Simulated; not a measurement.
A plane-wave DFT run (scalar-relativistic PAW potentials unless the input names others): input and command.

```yaml
crystal:
  lattice:
    - [0.0, 2.7009711426, 2.7009711426]
    - [2.7009711426, 0.0, 2.7009711426]
    - [2.7009711426, 2.7009711426, 0.0]
  atoms:
    - { symbol: SIx, position: [0.75, 0.75, 0.75] }
    - { symbol: Si, position: [0.5, 0.5, 0.5] }
basis:
  ecutwfc: 420
kpoints:
  mp_grid: { grid: [12, 12, 12] }
hamiltonian:
  xc: lda
scf:
  occupations: { method: gaussian, width: 0.02 }
  max_iter: 60
output:
  forces: true
  eigenvalues: true
  stress: true
```

```bash
dft run input.yaml --threads 4 --pin off --max-ram 10240MiB --backend cpu --events-out ev --progress --plain --runs-dir out
```

Question: What is wrong with this input?

Answer: The program refuses it, because of an unknown element (crystal.atoms[0].symbol: "Si" → "SIx"). With the sound run's settings it is accepted.

Abridged log:
```
Error: YAML parse error: error: line 7 column 17: `SIx` is not an element symbol (H … Og, case-exact)
 --> <input>:7:17
  |
5 |     - [2.7009711426, 2.7009711426, 0.0]
6 |   atoms:
7 |     - { symbol: SIx, position: [0.75, 0.75, 0.75] }
  |                 ^ `SIx` is not an element symbol (H … Og, case-exact)
8 |     - { symbol: Si, position: [0.5, 0.5, 0.5] }
9 | basis:
  |
```